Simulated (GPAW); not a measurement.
TiO: single point with PBEsol

Crystal: TiO.

```
Ti O
1.0
     3.03100    0.00000    0.00000
    -1.51550    2.62492    0.00000
     0.00000    0.00000    3.23770
Ti O
1 1
Direct
  0.67071 0.35318 0.99238
  0.00214 0.99605 0.49966
```

The cell isn't the ideal one: atoms moved at random, drawn with an rms of 0.05 Å.

- Program: GPAW 26.7.0
- Task: single point
- Functional: PBEsol
- Potentials or basis: PAW data sets generated in the run's folder for this functional
- Cutoff: 800 eV
- Basis: pw
- k mesh: 10 × 10 × 8
- Occupations: fermi-dirac, width 0.05 eV
- Spin: no spin polarisation

- Pressure: -40.1 GPa
- Largest force: 0.111 eV/Å
- Band gap on the k mesh: 0.15 eV, direct

Forces in eV/Å, atoms in the order of the input:
```
Ti   0.051 -0.097 -0.012
O   -0.051  0.097  0.012
```

Stress tensor (GPa, compression positive):
```
-31.75  -0.98   0.05
 -0.98 -35.24  -0.13
  0.05  -0.13 -53.18
```

Levels at points of the mesh, in eV from the valence-band top:
```csv
k point,band 7,band 8,band 9,band 10,band 11,band 12
"(0.00, 0.00, 0.00)",-3.78,-3.78,-2.30,0.53,1.02,1.16
"(0.00, 0.00, 0.50)",-3.70,-3.41,0.00,0.15,0.27,1.41
"(0.00, 0.50, 0.00)",-5.07,-3.78,-1.59,1.17,1.58,2.08
"(0.00, 0.50, 0.50)",-5.93,-4.43,-0.85,0.99,1.94,2.21
"(0.50, 0.00, 0.00)",-4.98,-3.84,-1.52,1.14,1.54,1.90
"(0.50, 0.00, 0.50)",-5.97,-4.50,-0.74,0.98,1.94,2.21
"(0.50, 0.50, 0.00)",-4.90,-3.85,-1.54,1.13,1.50,1.72
"(0.50, 0.50, 0.50)",-5.99,-4.58,-0.64,1.01,1.94,2.21
```

It took 2.7 min on 1 thread of Arm Neoverse V1, on a shared host, peak memory 0.42 GiB.

Caveat: the cell as given lies far from equilibrium. A k mesh can miss the band edges.
